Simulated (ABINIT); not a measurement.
# HfTe2 (P-3m1) in ABINIT: single point with HSE03(Libxc)

Aim: the single point of HfTe2 with HSE03(Libxc).

Program: ABINIT 10.8.3 (patched build). These are calculated values, not measurements. Logs are shortened: lines on timing, memory, paths and dates and some standing lists are left out, and cuts for length are marked. The log counts tension as positive stress, the text compression.

### 1 Starting point

It takes space group P-3m1 (No. 164, trigonal). Conventional cell: a = 3.992 Å, b = 3.992 Å, c = 7.032 Å, α = 90.00°, β = 90.00°, γ = 120.00°. Around Hf (site symmetry -3m) lie 6 Te at 2.89 Å. Around Te (site symmetry 3m) lie 3 Hf at 2.89 Å.

The cell is a database's computed one.

### 2 Single point, HSE03(Libxc)

The input, run.abi:

```
pp_dirpath "./"
pseudos "72_Hf_12_2.3_3.0_pbe_n_v1.0.psp8, 52_Te_16_2.3_2.3_pbe_n_v1.0.psp8"

acell 7.5445428678 7.5445428679 13.2892395309
rprim
     1.0000000000     0.0000000000     0.0000000000
    -0.5000000000     0.8660254038     0.0000000000
     0.0000000000     0.0000000000     1.0000000000
ntypat 2
znucl 72 52
natom 3
typat 1 2 2
xred
     0.0000000000     0.0000000000     0.0000000000
     0.6666666667     0.3333333333     0.7526993500
     0.3333333333     0.6666666667     0.2473006500

ecut 26.0

kptopt 1
ngkpt 3 3 2
nshiftk 1
shiftk 0.0 0.0 0.0

ixc -427

nband 24
occopt 1

nstep 60
diemac 6.0
toldfe 1.0e-7

iomode 3
prtwf 0
prtden 0
prteig 0
prtebands 0
enunit 2
```

Potentials or basis: SPMS NC PBE v1.0.

Started as:

```
> mpirun --bind-to none -np 4 abinit run.abi > log 2>&1
```

run.abo:

```text
.Version 10.8.3 of ABINIT
 Symmetries : space group P-3 m 1 (#164); Bravais hP (primitive hexag.)
================================================================================
 Values of the parameters that define the memory need of the present run
     intxc =       0    ionmov =       0      iscf =       7    lmnmax =       8
     lnmax =       8     mgfft =      64  mpssoang =       4    mqgrid =    3051
     natom =       3  nloc_mem =       1    nspden =       1   nspinor =       1
    nsppol =       1      nsym =      12    n1xccc =    2501    ntypat =       2
    occopt =       1   xclevel =       2
       mpw =        4153          nfft =       82944          nkpt =           6
================================================================================
================================================================================

--------------------------------------------------------------------------------
------------- Echo of variables that govern the present computation ------------
--------------------------------------------------------------------------------
 -outvars: echo values of preprocessed input variables --------
            acell      7.5445428678E+00  7.5445428679E+00  1.3289239531E+01 Bohr
              amu      1.78490000E+02  1.27600000E+02
           diemac      6.00000000E+00
             ecut      2.60000000E+01 Hartree
           enunit           2
              ixc        -427
         kptrlatt        3    0    0      0    3    0      0    0    2
          kptrlen      2.26336286E+01
            natom           3
            nband          24
          nbandhf          22
            ngfft          36      36      64
             nkpt           6
           nkpthf          18
            nstep          60
             nsym          12
           ntypat           2
           prtden           0
        prtebands           0
           prteig           0
            prtwf           0
            rprim      1.0000000000E+00  0.0000000000E+00  0.0000000000E+00
                      -5.0000000000E-01  8.6602540380E-01  0.0000000000E+00
                       0.0000000000E+00  0.0000000000E+00  1.0000000000E+00
          spgroup         164
           toldfe      1.00000000E-07 Hartree
            typat      1  2  2
          usefock           1
           xangst      0.0000000000E+00  0.0000000000E+00  0.0000000000E+00
                       1.9962000748E+00  1.1525066506E+00  5.2932548372E+00
                      -1.7639629021E-11  2.3050133012E+00  1.7391078680E+00
            xcart      0.0000000000E+00  0.0000000000E+00  0.0000000000E+00
                       3.7722714339E+00  2.1779219279E+00  1.0002801957E+01
                      -3.3334067812E-11  4.3558438558E+00  3.2864375740E+00
             xred      0.0000000000E+00  0.0000000000E+00  0.0000000000E+00
                       6.6666666667E-01  3.3333333333E-01  7.5269935000E-01
                       3.3333333333E-01  6.6666666667E-01  2.4730065000E-01
            znucl       72.00000   52.00000

[... 133 lines left out ...]
 cartesian forces (hartree/bohr) at end:
    1     -0.00000000000000    -0.00000000000000    -0.00000000000000
    2     -0.00000000000000    -0.00000000000000     0.00864595712600
    3     -0.00000000000000    -0.00000000000000    -0.00864595712600
 frms,max,avg= 4.0757433E-03 8.6459571E-03   0.000E+00  0.000E+00  0.000E+00 h/b

 cartesian forces (eV/Angstrom) at end:
    1     -0.00000000000000    -0.00000000000000    -0.00000000000000
    2     -0.00000000000000    -0.00000000000000     0.44459299103212
    3     -0.00000000000000    -0.00000000000000    -0.44459299103212
 frms,max,avg= 2.0958315E-01 4.4459299E-01   0.000E+00  0.000E+00  0.000E+00 e/A
 length scales=  7.544542867800  7.544542867900 13.289239530900 bohr
              =  3.992400149612  3.992400149665  7.032362705213 angstroms
 Fermi (or HOMO) energy (hartree) =   0.16369   Average Vxc (hartree)=  -0.30475
 Eigenvalues (hartree) for nkpt=   6  k points:
 kpt#   1, nband= 24, wtk=  0.05556, kpt=  0.0000  0.0000  0.0000 (reduced coord)
  -2.31278   -1.19027   -1.19027   -1.18988   -1.18988   -1.18918   -1.18913   -1.18909
  -1.18909   -1.18903   -1.18903   -1.09401   -1.09094   -1.09094   -0.33044   -0.27639
  -0.04180    0.06267    0.06267    0.14548    0.16369    0.16369    0.21338    0.21420
 prteigrs : prtvol=0 or 1, do not print more k-points.

 Fermi (or HOMO) energy (eV) =   4.45410   Average Vxc (eV)=  -8.29266
 Eigenvalues (   eV  ) for nkpt=   6  k points:
 kpt#   1, nband= 24, wtk=  0.05556, kpt=  0.0000  0.0000  0.0000 (reduced coord)
 -62.93391  -32.38880  -32.38880  -32.37818  -32.37818  -32.35921  -32.35801  -32.35668
 -32.35668  -32.35526  -32.35526  -29.76952  -29.68593  -29.68593   -8.99173   -7.52099
  -1.13735    1.70527    1.70527    3.95873    4.45410    4.45410    5.80637    5.82857
 prteigrs : prtvol=0 or 1, do not print more k-points.

--- !EnergyTerms
iteration_state     : {dtset: 1, }
comment             : Components of total free energy in Hartree
kinetic             :  1.08414025006168E+02
hartree             :  6.36954599038948E+01
xc                  : -5.31489985436444E+01
Ewald energy        : -1.45612001827450E+02
psp_core            :  7.21514489371901E+00
local_psp           : -1.91706698806279E+02
non_local_psp+x     : -4.40836344084780E+01
total_energy        : -2.55226703782070E+02
...

--- !EnergyTermsDC
iteration_state     : {dtset: 1, }
comment             : '"Double-counting" decomposition of free energy'
band_energy         : -3.54763896225880E+01
Ewald energy        : -1.45612001827450E+02
psp_core            :  7.21514489371901E+00
xc_dc               : -8.13533441254570E+01
total_energy_dc     : -2.55226590681776E+02
...

 Cartesian components of stress tensor (hartree/bohr^3)
  sigma(1 1)= -5.01354685E-05  sigma(3 2)=  0.00000000E+00
  sigma(2 2)= -5.01354692E-05  sigma(3 1)=  0.00000000E+00
  sigma(3 3)=  6.02418421E-05  sigma(2 1)=  8.39031580E-14

-Cartesian components of stress tensor (GPa)         [Pressure=  3.9257E-01 GPa]
- sigma(1 1)= -1.47503641E+00  sigma(3 2)=  0.00000000E+00
- sigma(2 2)= -1.47503643E+00  sigma(3 1)=  0.00000000E+00
- sigma(3 3)=  1.77237619E+00  sigma(2 1)=  2.46851613E-09

== END DATASET(S) ==============================================================
================================================================================

 -outvars: echo values of variables after computation  --------
            acell      7.5445428678E+00  7.5445428679E+00  1.3289239531E+01 Bohr
           etotal     -2.5522670378E+02
            fcart     -0.0000000000E+00 -0.0000000000E+00 -0.0000000000E+00
                      -0.0000000000E+00 -0.0000000000E+00  8.6459571260E-03
                      -0.0000000000E+00 -0.0000000000E+00 -8.6459571260E-03
            rprim      1.0000000000E+00  0.0000000000E+00  0.0000000000E+00
                      -5.0000000000E-01  8.6602540380E-01  0.0000000000E+00
                       0.0000000000E+00  0.0000000000E+00  1.0000000000E+00
           strten     -5.0135468503E-05 -5.0135469188E-05  6.0241842102E-05
                       0.0000000000E+00  0.0000000000E+00  8.3903157971E-14
           xangst      0.0000000000E+00  0.0000000000E+00  0.0000000000E+00
                       1.9962000748E+00  1.1525066506E+00  5.2932548372E+00
                      -1.7639629021E-11  2.3050133012E+00  1.7391078680E+00
             xred      0.0000000000E+00  0.0000000000E+00  0.0000000000E+00
                       6.6666666667E-01  3.3333333333E-01  7.5269935000E-01
                       3.3333333333E-01  6.6666666667E-01  2.4730065000E-01
 Calculation completed.
```

Wall time 24 min (4 MPI ranks of Arm Neoverse V1, shared host); peak memory 0.48 GiB.

The run converged, but some of its settings lie outside the range that counts as converged, so its numbers aren't taken as properties of the crystal.

Results:

```
Free energy                                           : -6945.0724 eV
Pressure                                              : 0.4 GPa
Largest force                                         : 0.445 eV/Å
Band gap on the k mesh                                : 0.59 eV, indirect (least direct gap 1.35 eV)
Valence electrons inside the program's atomic spheres : Hf 8.25; Te 12.03
```

Caveat: the k mesh is coarse (spacing up to 0.61 Å⁻¹), so the values aren't converged, least of all with exact exchange; exact exchange is summed on a coarse mesh, which widens gaps by tenths of an eV; Libxc's HSE differs a little from that of other programs; the potentials were made for another functional, which shifts forces and pressure; spin-orbit coupling is left out, which moves the levels of the heavy elements; an odd mesh through Γ misses points on the zone boundary, where band edges often lie.
